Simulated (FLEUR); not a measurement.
## Zr: equation of state with PBEsol

Zr:

```
Zr
1.0
    -1.81000    1.81000    1.81000
     1.81000   -1.81000    1.81000
     1.81000    1.81000   -1.81000
Zr
1
Direct
  0.00000 0.00000 0.00000
```

This isn't the form of Zr at room conditions, which is hcp.

* Program: FLEUR MaX-R8.1 (later development tree)
* Task: equation of state
* Functional: PBEsol
* Potentials or basis: all-electron
* Basis: FLAPW
* Kmax: 4.1 1/bohr
* k mesh: 10 × 10 × 10
* Occupations: fermi-dirac, width 0.05 eV
* Spin: no spin polarisation
* Gmax: 12.7 1/bohr
* Muffin-tin radii: Zr 2.66 bohr
* lmax: Zr 10
* lnonsphr: Zr 10
* Local orbitals a species: Zr 5

```yaml
Equilibrium_volume: "21.69 Å³/atom (rough: see the caveat)"
Bulk_modulus: 90 GPa (rough)
```

Energy against volume, from the lowest point:
```tsv
volume (Å³/atom)	energy (meV/atom)
22.296	0.00
22.770	9.56
23.719	42.65
24.668	91.67
25.142	121.39
```

Caveat: the minimum lies near or beyond the end of the volumes run.
